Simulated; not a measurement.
# Cr2B (I4/mcm): a series of runs

Runs on Cr2B. Level: PBEsol. Tasks: single point.

All numbers are computed with an electronic-structure code; they aren't measurements. Logs are shortened: lines on timing, memory, paths and dates and some standing lists are left out, and cuts for length are marked.

## 1. Starting point

The structure is tetragonal, space group I4/mcm (No. 140). The conventional cell has a = 5.185 Å, b = 5.185 Å, c = 4.316 Å, α = 90.00°, β = 90.00°, γ = 90.00°. Cr (site symmetry m2m) is surrounded by 4 B at 2.21 Å and 3 Cr at 2.45 to 2.48 Å. Around B (site symmetry 422) lie 2 B at 2.16 Å and 8 Cr at 2.21 Å.

## 2. Single point, PBEsol, collinear spin, antiferromagnetic start

input.yaml reads:

```yaml
crystal:
  lattice:
    - [-2.5925, 2.5925, 2.158]
    - [2.5925, -2.5925, 2.158]
    - [2.5925, 2.5925, -2.158]
  atoms:
    - { symbol: Cr, position: [0.833, 0.667, 0.5], spin: 3.0 }
    - { symbol: Cr, position: [0.333, 0.833, 0.166], spin: -3.0 }
    - { symbol: Cr, position: [0.167, 0.333, 0.5], spin: 3.0 }
    - { symbol: Cr, position: [0.667, 0.167, 0.834], spin: -3.0 }
    - { symbol: B, position: [0.75, 0.75, 0.0] }
    - { symbol: B, position: [0.25, 0.25, 0.0] }
hamiltonian:
  xc: pbesol
  pseudopotentials: { kind: paw }
magnetization:
  spin_polarized: true
kpoints:
  mp_grid: { grid: [8, 8, 8] }
scf:
  occupations: { method: fermi_dirac, width: 0.05 }
output:
  forces: true
  stress: true
  eigenvalues: true
```

Potentials or basis: built-in PAW.

Started as:

```console
$ dft run input.yaml --threads 2 --pin off --max-ram 5632MiB --backend cpu --events-out ev --progress --plain --runs-dir out
```

What it wrote:

```text
Warning: RAYON_NUM_THREADS=2 ignored (pool sized by the plan → 2); use --threads N
Engine: dft, aarch64-unknown-linux-gnu
Pseudopotentials: kind: paw
Pseudopotential: Cr, paw, valence charge 14, recommended cutoff 420 eV (normal), Cr.paw
Pseudopotential: B, paw, valence charge 3, recommended cutoff 420 eV (normal), B.paw
Functional definition: PBEsol
  exchange = pbesol_x
  correlation = pbesol_c
Crystal: 6 atoms, lattice volume = 58.016 Å³
Basis set: ecut = 420 eV, 1135 PW (Γ), exchange–correlation on 60×60×60 points (8 copies of the dense FFT grid, shifted against one another)
Bands: 45, of which v1, the nominal top of the filled ones, is band 31 counted from 1 (30 counted from 0)
Symmetry: 8 space group operations
Space group: Fmmm (ITA 69), of the structure as read, at distance tolerance 3.9e-5 Å
Magnetic group: BNS 140.544 (UNI 1204), of the structure as read, at distance tolerance 3.9e-5 Å
k-points: 95 of 512
Non-local potential: Cr, projectors of the file, l = 0: 3, l = 1: 2, l = 2: 3, l = 3: 1
Non-local potential: B, projectors of the file, l = 0: 2, l = 1: 2, l = 2: 1
PAW form: soft (Blöchl's): semilocal exchange-correlation on the pseudo side does not see the compensation charge
PAW frozen core: Cr, regenerated for the run's functional, and the local potential with it (the file was generated under x = pbe(κ = 0.804, μ = 0.2195149727645171), c = pbe(β = 0.06672455060314922))
PAW frozen core: B, regenerated for the run's functional, and the local potential with it (the file was generated under x = pbe(κ = 0.804, μ = 0.2195149727645171), c = pbe(β = 0.06672455060314922))
PAW one-centre angular grid: Cr, 590 points (default); XC on 64 Gauss nodes
PAW one-centre angular grid: B, 110 points (default); XC on 64 Gauss nodes
Initial density: superposition of atomic densities (chi_scale 0.1, normalization cell)
Starting moments: Σ|m| = 12 μB on 4 of 6 sites
Starting magnetic order: altermagnet, d-wave, planar spin-momentum locking; spin-degenerate planes through Γ normal to [0 1 1], [1 0 1] of the run's lattice
Initial wavefunctions: pseudopotential atomic-orbital guess
Functional: x = pbesol(κ = 0.804, μ = 0.12345679012345678), c = pbesol(β = 0.046)
SCF iter   1: F=—  HF=-13723.166644 eV  |F-HF|=—  |Δ(HF+E_count)|=         —  Δρ=2.34e-1 (↑2.34e-1 ↓2.34e-1)  dr2=4.85e1  dr2_m=1.83e1  M=0.000 μB ∫|m|=1.598 μB  β_m=0.30  ethr=3.10e-3  ⟨swp⟩=5.1  Hψ=27086  notcnv=0  defer=82
Mixer restart at iter 1: flushing history
preconditioner: auto → Kerker (q_TF=auto, 2.759 Å⁻¹)  [metal: Δε(μ)=0.005 eV  Ē_g=7.712 eV  σ=0.050 eV  W_gap=0.02  n_scr=16 (ndim 8)  ℏωp=26.7 eV  f_vac=0.000  D(μ)=4.64/eV (n_scr^D=54)]
spin=Collinear: Kerker preconditioning applied to the charge; magnetization (m = ρ↑ − ρ↓) channel mixes plain (no charge-response kernel on spin).
SCF iter   2: F=—  HF=-13710.079455 eV  |F-HF|=—  |Δ(HF+E_count)|=    1.31e1  Δρ=1.48e-1 (↑1.48e-1 ↓1.48e-1)  dr2=1.31e1  dr2_m=9.05e0  M=-0.000 μB ∫|m|=1.476 μB  β_m=0.51  ethr=3.10e-3  ⟨swp⟩=3.0  Hψ=19442  notcnv=0  defer=598
SCF iter   3: F=—  HF=-13704.293856 eV  |F-HF|=—  |Δ(HF+E_count)|=    5.79e0  Δρ=4.29e-2 (↑4.29e-2 ↓4.29e-2)  dr2=1.46e-1  dr2_m=8.86e-1  M=-0.000 μB ∫|m|=0.835 μB  β_m=0.70  ethr=3.10e-3  ⟨swp⟩=2.7  Hψ=16535  notcnv=0  defer=606
SCF iter   4: F=—  HF=-13704.507851 eV  |F-HF|=—  |Δ(HF+E_count)|=   2.14e-1  Δρ=7.84e-3 (↑7.84e-3 ↓7.82e-3)  dr2=5.93e-2  dr2_m=2.21e-2  M=-0.000 μB ∫|m|=0.164 μB  β_m=0.85  ethr=2.35e-4  ⟨swp⟩=3.1  Hψ=18537  notcnv=0  defer=534
SCF iter   5: F=—  HF=-13704.494083 eV  |F-HF|=—  |Δ(HF+E_count)|=   1.38e-2  Δρ=1.46e-3 (↑1.46e-3 ↓1.42e-3)  dr2=1.88e-3  dr2_m=5.69e-4  M=-0.000 μB ∫|m|=0.025 μB  β_m=0.84  ethr=9.56e-5  ⟨swp⟩=2.0  Hψ=13525  notcnv=0  defer=534
SCF iter   6: F=—  HF=-13704.498858 eV  |F-HF|=—  |Δ(HF+E_count)|=   4.78e-3  Δρ=1.29e-3 (↑1.29e-3 ↓1.29e-3)  dr2=2.87e-3  dr2_m=1.94e-6  M=-0.000 μB ∫|m|=0.001 μB  β_m=0.92  ethr=3.04e-6  ⟨swp⟩=2.0  Hψ=14657  notcnv=0  defer=534
SCF iter   7: F=—  HF=-13704.499296 eV  |F-HF|=—  |Δ(HF+E_count)|=   4.38e-4  Δρ=3.44e-4 (↑2.88e-4 ↓3.44e-4)  dr2=8.83e-5  dr2_m=2.78e-5  M=-0.000 μB ∫|m|=0.004 μB  β_m=0.92  ethr=3.04e-6  ⟨swp⟩=2.1  Hψ=11989  notcnv=0  defer=534
SCF iter   8: F=—  HF=-13704.499308 eV  |F-HF|=—  |Δ(HF+E_count)|=   1.18e-5  Δρ=1.56e-4 (↑1.56e-4 ↓6.98e-5)  dr2=5.09e-6  dr2_m=6.55e-6  M=-0.000 μB ∫|m|=0.002 μB  β_m=0.74  ethr=1.42e-7  ⟨swp⟩=2.0  Hψ=11687  notcnv=0  defer=534
SCF iter   9: F=—  HF=-13704.499307 eV  |F-HF|=—  |Δ(HF+E_count)|=   7.21e-7  Δρ=5.03e-5 (↑5.00e-5 ↓5.03e-5)  dr2=3.47e-7  dr2_m=1.21e-6  M=-0.000 μB ∫|m|=0.001 μB  β_m=0.87  ethr=8.20e-9  ⟨swp⟩=2.6  Hψ=13280  notcnv=0  defer=534
SCF iter  10: F=—  HF=-13704.499307 eV  |F-HF|=—  |Δ(HF+E_count)|=   2.77e-7  Δρ=1.32e-5 (↑1.32e-5 ↓1.23e-5)  dr2=3.83e-8  dr2_m=7.36e-8  M=-0.000 μB ∫|m|=0.000 μB  β_m=0.84  ethr=5.60e-10  ⟨swp⟩=2.2  Hψ=13737  notcnv=0  defer=534
SCF iter  11: F=—  HF=-13704.499307 eV  |F-HF|=—  |Δ(HF+E_count)|=   1.03e-8  Δρ=1.92e-6 (↑1.92e-6 ↓7.95e-7)  dr2=2.15e-9  dr2_m=6.15e-10  M=-0.000 μB ∫|m|=0.000 μB  β_m=0.86  ethr=6.18e-11  ⟨swp⟩=2.1  Hψ=11755  notcnv=0  defer=534
SCF iter  12: F=-13704.499307 eV  HF=-13704.499307 eV  |F-HF|=2.91e-9  |Δ(HF+E_count)|=  1.27e-10  Δρ=9.28e-7 (↑9.28e-7 ↓9.23e-7)  dr2=2.98e-9  dr2_m=1.03e-12  M=-0.000 μB ∫|m|=0.000 μB  ethr=3.47e-12  ⟨swp⟩=7.4  Hψ=28121  notcnv=0
SCF 1 converged in 12 iterations: F = -13704.499307 eV  dr2 = 2.98e-9
WARN: the starting moments were not kept: the SCF closed with an absolute magnetisation of 1.1e-6 μB, where they sum to 12 μB in size (4 sites). That is at most 0.1 of that sum. Measured as dr2_m measures the in/out step, that magnetisation stands 1.4e-13 eV from none, at or under the dr2_threshold of 1.0e-7 eV: it is no larger than a step whose dr2_m would equal this threshold. The system may hold no moment; this SCF shows only that its start led to no more than that. To try another start: raise the starting moments (crystal.atoms[].spin, magnetization.per_species, magnetization.initial_magnetization, or on a non-collinear deck that types none of these the spinor_matrix: blocks that start its atoms; where the total moment is fixed, keep their sum and leave initial_magnetization as it is; typed ones take the place of any that the run laid by itself, positive ones on a crystal's lanthanoids without a Hubbard term where scf.initial_density.shell_occupations: [] is typed) or, if the notice of its spin-set hold's release reads "site moments contracting" or "site moments show no strong build", lengthen the hold (scf.mixing.spin_hold: { on: { confirm: 4 } }). Each may lead to a state that holds a moment. A second SCF, from the converged charge density, with the starting moments and any scf.initial_density.shell_occupations laid on it anew, would have followed, and was not run: the deck does not ask for one (magnetization.retry_lost_moments is false, the default). To let it run, set magnetization.retry_lost_moments: true and run the deck again, where that key's refused combinations let it; where memory then withholds it, that run's warning says so.
SCF converged after 12 iterations
Magnetization: -0.0000 μB (31.0000 up, 31.0000 down)
Absolute magnetization: 0.0000 μB (∫|ρ↑−ρ↓|, with the PAW one-centre terms)
Spin contamination: 0.0000 ħ² per cell (⟨S²⟩ above its minimum at these occupations)
Per-site moments (μB) at R_I (Å): [(3.9326319146983506e-8, 0.9126584618409636), (-1.3055361847824783e-7, 0.9126584618409636), (3.932631927424912e-8, 0.9126584618409638), (-1.3055361848121557e-7, 0.9126584618409638), (7.305172929586409e-9, 0.8901749999999997), (7.305172896450068e-9, 0.8901749999999997)]
Free energy (F): -13704.499307 eV
Harris-Foulkes:  -13704.499307 eV  (|F-HF|=2.91e-9)
Internal energy: -13704.452071 eV  (E = F + TS)
E sigma→0 (E₀):  -13704.475689 eV
Entropy (-TS):   -0.047236 eV (-7.873 meV/atom)
Fermi energy:    17.800823 eV
--- Per-component energies (eV) ---
  E_band       = -595.898306
  E_kinetic    = 1468.064333
  E_local      = -5143.851703  (includes V_loc(G=0)·N_el)
  E_nonlocal   = 338.486994
  E_hartree    = 2243.639826
  E_xc         = -622.099488
  E_vxc        = -791.432507  (∫ρ·V_xc dr)
  E_paw        = -4815.647686  (= ΣΔE_a)
  E_vpaw       = -954.446605  (= ΣTr[D̂ρ^β])
  E_aug_tail   = 0.001597  (compensation charges beyond the density's cutoff)
  E_ewald      = -7173.715364
  E_core_change = 0.669420  (= ΣΔE_core)
  E_smearing   = -0.047236  (= −TS)
  E_closure    = 0.000000  (closes the sum)
  Σ components = -13704.499307   (vs F -13704.499307, Δ=0.00e0)
--- Forces (eV/Å), atoms counted from 1 ---
  atom   1  Cr    -0.02765194     0.02765194    -0.00000000
  atom   2  Cr     0.02765802     0.02765802     0.00000000
  atom   3  Cr     0.02765194    -0.02765194     0.00000000
  atom   4  Cr    -0.02765802    -0.02765802    -0.00000000
  atom   5  B     -0.00000000    -0.00000000     0.00000000
  atom   6  B      0.00000000     0.00000000    -0.00000000
  max |Σ_I F_I| component: 2.78e-17 eV/Å
--- Stress (GPa, compression-positive) ---
      -15.984648       0.000024      -0.000000
        0.000024     -15.984648       0.000000
       -0.000000       0.000000     -15.953630
  P = ⅓ Tr σ = -15.9743 GPa (-159.743 kbar)
--- Band table (eV; the first three rows and the last of 190) ---
  k-point 0 ↑: bands = ["-53.7121", "-53.6087", "-53.5268", "-53.5267", "-25.2733", "-25.2733", "-25.2613", "-25.2611", "-25.2610", "-25.1799", "-25.1398", "-25.0407", "-24.9621", "-24.7634", "-24.7365", "-24.7365", "6.4623", "11.6428", "13.4842", "13.7552", "14.1337", "14.1337", "14.9467", "15.1936", "15.1936", "15.3281", "15.3282", "15.8991", "17.1079", "17.3145", "17.7397", "18.0481", "18.0481", "18.4445", "19.0402", "19.0402", "19.6300", "20.6427", "21.3837", "21.3837", "22.3945", "22.3945", "23.5337", "23.7663", "24.8158"]
  k-point 1 ↑: bands = ["-53.7067", "-53.6096", "-53.5314", "-53.5268", "-25.2916", "-25.2855", "-25.2734", "-25.2615", "-25.2272", "-25.1674", "-25.1249", "-25.0510", "-24.9461", "-24.7670", "-24.7566", "-24.7377", "6.6118", "11.7233", "13.1884", "13.2002", "14.4013", "14.4833", "15.0127", "15.1595", "15.1840", "15.2088", "15.3706", "15.8348", "17.1710", "17.3245", "17.7280", "17.8166", "17.9472", "18.6487", "19.0455", "19.1816", "19.6498", "20.5122", "20.8774", "21.4529", "22.1963", "22.2961", "23.8578", "23.9091", "25.4374"]
  k-point 2 ↑: bands = ["-53.6924", "-53.6115", "-53.5440", "-53.5269", "-25.3115", "-25.2956", "-25.2735", "-25.2544", "-25.2099", "-25.1459", "-25.0936", "-25.0749", "-24.9083", "-24.8052", "-24.7782", "-24.7412", "7.0234", "11.9450", "12.3792", "12.7889", "14.4242", "14.6975", "14.8796", "15.1344", "15.1888", "15.4145", "15.4822", "15.7228", "17.3221", "17.5032", "17.5389", "17.6857", "17.7038", "18.8846", "19.0114", "19.4104", "19.6922", "20.1243", "20.3681", "21.4402", "21.7643", "22.1571", "24.0825", "24.5980", "26.2205"]
  k-point 94 ↓: bands = ["-53.6132", "-53.6131", "-53.5791", "-53.5701", "-25.4620", "-25.3639", "-25.2605", "-25.1706", "-25.1705", "-25.1583", "-25.0163", "-24.9509", "-24.8462", "-24.8462", "-24.8246", "-24.8246", "8.8887", "11.2345", "12.0911", "12.0911", "13.6835", "14.2512", "14.2512", "15.2448", "15.4407", "16.1844", "16.5706", "16.6294", "16.6294", "16.7493", "17.2602", "17.7471", "18.0833", "18.0833", "18.7963", "19.3783", "19.3784", "19.6823", "19.8902", "19.8902", "19.9329", "21.5995", "25.3509", "25.3509", "26.6795"]
```

Run time: 54 s. Hardware: 2 threads of Arm Neoverse V2, shared host; peak memory 0.78 GiB.

Results:

```yaml
Free_energy: -13704.4993 eV
Pressure: -16.0 GPa
Largest_force: 0.039 eV/Å
Band_gap_on_the_k_mesh: none (metal or under the smearing width)
Net_moment: 0.00 μB per cell
Absolute_moment: 0.00 μB per cell
```

Forces on the atoms (eV/Å):
```
Cr  -0.028  0.028  0.000
Cr   0.028  0.028  0.000
Cr   0.028 -0.028  0.000
Cr  -0.028 -0.028  0.000
B    0.000  0.000  0.000
B    0.000  0.000  0.000
```

Levels at points of the mesh, in eV from the Fermi level:
Spin up:
```
              k point  band 29  band 30  band 31  band 32  band 33  band 34
   (0.00, 0.00, 0.00)    -0.69    -0.49    -0.06     0.25     0.25     0.64
  (0.00, 0.00, -0.50)    -0.56    -0.47    -0.27     0.20     0.21     0.51
  (0.00, -0.50, 0.00)    -1.16    -1.16     0.20     0.20     1.10     1.10
 (-0.50, -0.50, 0.00)    -0.56    -0.47    -0.27     0.20     0.21     0.51
(-0.50, -0.50, -0.50)    -1.17    -1.05    -0.54    -0.05     0.28     0.28
```
Spin down:
| k point | band 28 | band 29 | band 30 | band 31 | band 32 | band 33 | band 34 | band 35 |
| --- | --- | --- | --- | --- | --- | --- | --- | --- |
| (0.00, 0.00, 0.00) | -1.90 | -0.69 | -0.49 | -0.06 | 0.25 | 0.25 | 0.64 | 1.24 |
| (0.00, 0.00, -0.50) | -1.56 | -0.56 | -0.47 | -0.27 | 0.20 | 0.21 | 0.51 | 1.28 |
| (0.00, -0.50, 0.00) | -1.90 | -1.16 | -1.16 | 0.20 | 0.20 | 1.10 | 1.10 | 1.32 |
| (-0.50, -0.50, 0.00) | -1.56 | -0.56 | -0.47 | -0.27 | 0.20 | 0.21 | 0.51 | 1.28 |
| (-0.50, -0.50, -0.50) | -1.17 | -1.17 | -1.05 | -0.54 | -0.05 | 0.28 | 0.28 | 1.00 |

Caveat: the starting moments collapsed, and a magnetic state may lie lower; the PAW data sets come from PBE, with cores solved anew for the run's functional, which leaves a small shift of forces and pressure; the starting moments weren't kept.

## 3. Single point, PBEsol, collinear spin, ferrimagnetic start

Changes to input.yaml since step 2:

```diff
@@ -7,5 +7,5 @@
     - { symbol: Cr, position: [0.833, 0.667, 0.5], spin: 3.0 }
-    - { symbol: Cr, position: [0.333, 0.833, 0.166], spin: -3.0 }
+    - { symbol: Cr, position: [0.333, 0.833, 0.166], spin: -1.5 }
     - { symbol: Cr, position: [0.167, 0.333, 0.5], spin: 3.0 }
-    - { symbol: Cr, position: [0.667, 0.167, 0.834], spin: -3.0 }
+    - { symbol: Cr, position: [0.667, 0.167, 0.834], spin: -1.5 }
     - { symbol: B, position: [0.75, 0.75, 0.0] }
@@ -25 +25,5 @@
   eigenvalues: true
+  write_density: true
+  write_potential: true
+  elf: true
+  volumetric_format: npy
```

Potentials or basis: built-in PAW.

Started as:

```console
$ dft run input.yaml --threads 2 --pin off --max-ram 5632MiB --backend cpu --events-out ev --progress --plain --runs-dir out
```

What it wrote:

```text
Warning: RAYON_NUM_THREADS=2 ignored (pool sized by the plan → 2); use --threads N
[... 1 set-up line as earlier in the session ...]
[... 85 lines left out ...]
  k-point 1 ↑: bands = ["-53.7067", "-53.6096", "-53.5314", "-53.5268", "-25.2916", "-25.2856", "-25.2733", "-25.2615", "-25.2272", "-25.1674", "-25.1250", "-25.0510", "-24.9461", "-24.7670", "-24.7567", "-24.7377", "6.6118", "11.7233", "13.1884", "13.2002", "14.4012", "14.4833", "15.0127", "15.1595", "15.1840", "15.2088", "15.3706", "15.8348", "17.1710", "17.3245", "17.7280", "17.8166", "17.9472", "18.6487", "19.0455", "19.1816", "19.6498", "20.5122", "20.8774", "21.4529", "22.1963", "22.2960", "23.8578"]
  k-point 2 ↑: bands = ["-53.6924", "-53.6115", "-53.5440", "-53.5268", "-25.3116", "-25.2956", "-25.2735", "-25.2544", "-25.2099", "-25.1459", "-25.0936", "-25.0748", "-24.9083", "-24.8052", "-24.7782", "-24.7411", "7.0234", "11.9450", "12.3792", "12.7889", "14.4242", "14.6975", "14.8796", "15.1344", "15.1888", "15.4145", "15.4822", "15.7228", "17.3221", "17.5032", "17.5390", "17.6857", "17.7038", "18.8845", "19.0114", "19.4105", "19.6922", "20.1243", "20.3681", "21.4402", "21.7643", "22.1571", "24.0825"]
  k-point 94 ↓: bands = ["-53.6132", "-53.6131", "-53.5791", "-53.5701", "-25.4620", "-25.3639", "-25.2605", "-25.1706", "-25.1705", "-25.1583", "-25.0163", "-24.9509", "-24.8462", "-24.8462", "-24.8247", "-24.8246", "8.8887", "11.2345", "12.0911", "12.0911", "13.6835", "14.2512", "14.2512", "15.2448", "15.4407", "16.1844", "16.5706", "16.6294", "16.6294", "16.7493", "17.2602", "17.7471", "18.0833", "18.0833", "18.7963", "19.3783", "19.3784", "19.6823", "19.8902", "19.8903", "19.9329", "21.5995", "25.3509"]
```

It took 56 s on 2 threads of Arm Neoverse V2, shared host; peak memory 0.76 GiB.

Results:

| Property | Result |
| --- | --- |
| Free energy | -13704.4993 eV |
| Pressure | -16.0 GPa |
| Largest force | 0.039 eV/Å |
| Band gap on the k mesh | none (metal or under the smearing width) |
| Net moment | 0.00 μB per cell |
| Absolute moment | 0.00 μB per cell |

Forces in eV/Å, atoms in the order of the input:
```
Cr  -0.028  0.028  0.000
Cr   0.028  0.028  0.000
Cr   0.028 -0.028  0.000
Cr  -0.028 -0.028  0.000
B    0.000  0.000  0.000
B    0.000  0.000  0.000
```

Caveat: the starting moments collapsed, and a magnetic state may lie lower; the PAW data sets come from PBE, with cores solved anew for the run's functional, which leaves a small shift of forces and pressure; the starting moments weren't kept.

(Part 1 of 2 ends here.)
